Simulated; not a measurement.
**Two runs on RbScS2**

The cell is a measured one (Crystallography Open Database entry 2020008); the temperature and pressure of the measurement aren't taken into account, and nothing was relaxed.

First run: DFT, PBE, all-electron LAPW, scalar-relativistic.

Command: `dft run input.yaml --threads 1 --pin off --max-ram 3072MiB --backend cpu --events-out ev --progress --plain --runs-dir out` The run took 110 s on 1 thread of Arm Neoverse V1 (shared host), peak memory 0.77 GiB.

```yaml
crystal:
  lattice:
    - [1.9149498498, 1.1055968112, 7.552]
    - [-1.9149498498, 1.1055968112, 7.552]
    - [0.0, -2.2111936225, 7.552]
  atoms:
    - { symbol: Rb, position: [0.0, 0.0, 0.0] }
    - { symbol: Sc, position: [0.5, 0.5, 0.5] }
    - { symbol: S, position: [0.22811, 0.22811, 0.22811] }
    - { symbol: S, position: [0.77189, 0.77189, 0.77189] }
kpoints:
  mp_grid: { grid: [9, 9, 9] }
  band_path:
    path:
      - [0.0, 0.0, 0.0]
      - [0.5, 0.5, 0.5]
      - [0.8190451066, 0.1809548934, 0.5]
      - [0.5, -0.1809548934, 0.1809548934]
      - [0.5, 0.0, 0.0]
      - [0.0, 0.0, 0.0]
      - [0.3404774467, -0.3404774467, 0.0]
      - [0.6595225533, 0.0, 0.3404774467]
      - [0.5, 0.0, 0.5]
    npoints: 14
scf:
  occupations: { method: fermi_dirac, width: 0.01 }
hamiltonian:
  xc: pbe
  pseudopotentials: { kind: all_electron, lapw: { basis_error: 0.0005 } }
output:
  forces: true
  stress: true
  eigenvalues: true
  populations: true
  dos: { projected: true, de: 0.2, e_range: [-14, 8] }
```

Result: converged; pressure 1.40 GPa; largest force 0.024 eV/Å; gap on the k mesh 1.76 eV (the mesh can miss the band edges); 10 SCF iterations.

The input is then changed:

```diff
@@ -10,5 +10,5 @@
     - { symbol: S, position: [0.77189, 0.77189, 0.77189] }
 kpoints:
-  mp_grid: { grid: [9, 9, 9] }
+  mp_grid: { grid: [4, 4, 4] }
   band_path:
     path:
@@ -28,4 +28,5 @@
   xc: pbe
   pseudopotentials: { kind: all_electron, lapw: { basis_error: 0.0005 } }
+  hubbard: { sites: [{ species: Sc, l: d, u_eff: 4.0 }], double_counting: fll }
 output:
   forces: true
@@ -33,4 +34,3 @@
   eigenvalues: true
   populations: true
-  dos: { projected: true, de: 0.2, e_range: [-14, 8] }
```

(1) What does the second run give?

Results:

(1) It converged; pressure 3.83 GPa; largest force 0.313 eV/Å; gap on the k mesh 2.55 eV; 9 SCF iterations.
